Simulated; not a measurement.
The system is AgI (Iodargyrite).

```
CELL_PARAMETERS angstrom
4.59000 0.00000 0.00000
-2.29500 3.97506 0.00000
0.00000 0.00000 7.52000
ATOMIC_POSITIONS crystal
I 0.33333 0.66667 0.50000
I 0.66667 0.33333 0.00000
Ag 0.33333 0.66667 0.13000
Ag 0.66667 0.33333 0.63000
```

Base run:

| Item | Value |
| --- | --- |
| Program | unnamed code |
| Functional | LDA |
| Potentials or basis | built-in PAW |
| Cutoff | 420 eV (not typed: the program's choice for these potentials) |
| k mesh | 7 × 7 × 4 |
| Occupations | fermi-dirac, width 0.05 eV |
| Spin | no spin polarisation |

Its results: band gap on the k mesh 1.09 eV, direct; pressure -2.4 GPa; largest force 0.077 eV/Å.

The run is repeated on the same cell with these changes: functional from LDA to PBE. What comes out?

Band gap on the k mesh 1.38 eV, direct; pressure 1.8 GPa; largest force 0.082 eV/Å.

PBE binds less tightly than LDA, so the same cell stands under more pressure.

Caveats: spin-orbit coupling is left out, which moves the levels of the heavy elements; the PAW data sets come from PBE, with cores solved anew for the run's functional, which leaves a small shift of forces and pressure (some runs).

Wall-clock times with 4 atoms in the input: PBE band structure, 43 s; LDA band structure, 69 s. They ran on one thread of Intel Xeon at 2.3 GHz. Launch command: `dft run input.yaml --threads 1 --pin off --max-ram 3584MiB --backend cpu --events-out ev --progress --plain --runs-dir out`. This isn't a like-for-like benchmark. The hosts were shared, and the program was a development build.
